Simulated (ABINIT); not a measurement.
The system is SnS2 (Berndtite-2T).

```
Sn S
1.0
     3.63900    0.00000    0.00000
    -1.81950    3.15147    0.00000
     0.00000    0.00000    5.86800
Sn S
1 2
Direct
  0.00000 0.00000 0.00000
  0.66667 0.33333 0.75000
  0.33333 0.66667 0.25000
```

| Property | Result |
| --- | --- |
| Program | ABINIT 10.8.3 (patched build) |
| Task | relaxation of cell and atoms |
| Functional | PBEsol |
| Potentials or basis | unnamed-code PAW PBE default generated set, frozen core |
| Cutoff | 419 eV |
| k mesh | 6 × 6 × 4 |
| Occupations | fermi-dirac, width 0.05 eV |
| Spin | no spin polarisation |

At the start: pressure 1.2 GPa; volume 22.43 Å³/atom.

Problem. How do energy, volume and symmetry change on relaxing?

Solution. Over 14 steps the energy falls by 2.0 meV/atom and the volume is 23.37 Å³/atom (+4.2 %); space group P-3m1 (No. 164, to 0.05 Å).

Step by step:
```tsv
step	energy change (eV)	largest force (eV/Å)	pressure (GPa)	volume (Å³)
1	0.0000	0.0996	1.24	67.30
2	-0.0018	0.0507	0.87	67.55
3	-0.0035	0.0510	0.08	68.13
4	-0.0036	0.0525	0.05	68.18
5	-0.0041	0.0402	-0.13	68.59
6	-0.0043	0.0179	-0.12	68.75
7	-0.0045	0.0088	-0.03	68.85
8	-0.0047	0.0287	0.06	68.94
9	-0.0051	0.0515	0.18	69.15
10	-0.0056	0.0575	0.25	69.50
11	-0.0060	0.0350	0.19	69.92
12	-0.0061	0.0083	0.05	70.12
13	-0.0061	0.0006	0.00	70.13
14	-0.0061	0.0002	0.00	70.11
```

Final structure:
```cif
data_structure
_symmetry_space_group_name_H-M 'P 1'
_symmetry_Int_Tables_number 1
_cell_length_a 3.6538
_cell_length_b 3.6538
_cell_length_c 6.0639
_cell_angle_alpha 90.000
_cell_angle_beta 90.000
_cell_angle_gamma 120.000
_cell_volume 70.11
loop_
_atom_site_label
_atom_site_type_symbol
_atom_site_fract_x
_atom_site_fract_y
_atom_site_fract_z
_atom_site_occupancy
Sn1 Sn 0.00000 0.00000 0.00000 1
S1 S 0.66667 0.33333 0.75710 1
S2 S 0.33333 0.66667 0.24290 1
```

Caveat: the PAW data sets were made with another functional, which shifts forces and pressure a little; this functional lacks dispersion, which binds the layers, so the pressure and a relaxed spacing across them are unreliable; the atomic spheres overlap.

Timing: the PBEsol cell relaxation behind this (3 atoms in its input) took 3.2 min of wall time on 4 MPI ranks of Intel Xeon 6975P-C (Granite Rapids). Launch command: `mpirun --bind-to none -np 4 abinit run.abi > log 2>&1`. The host was shared with other jobs, which can slow a run.
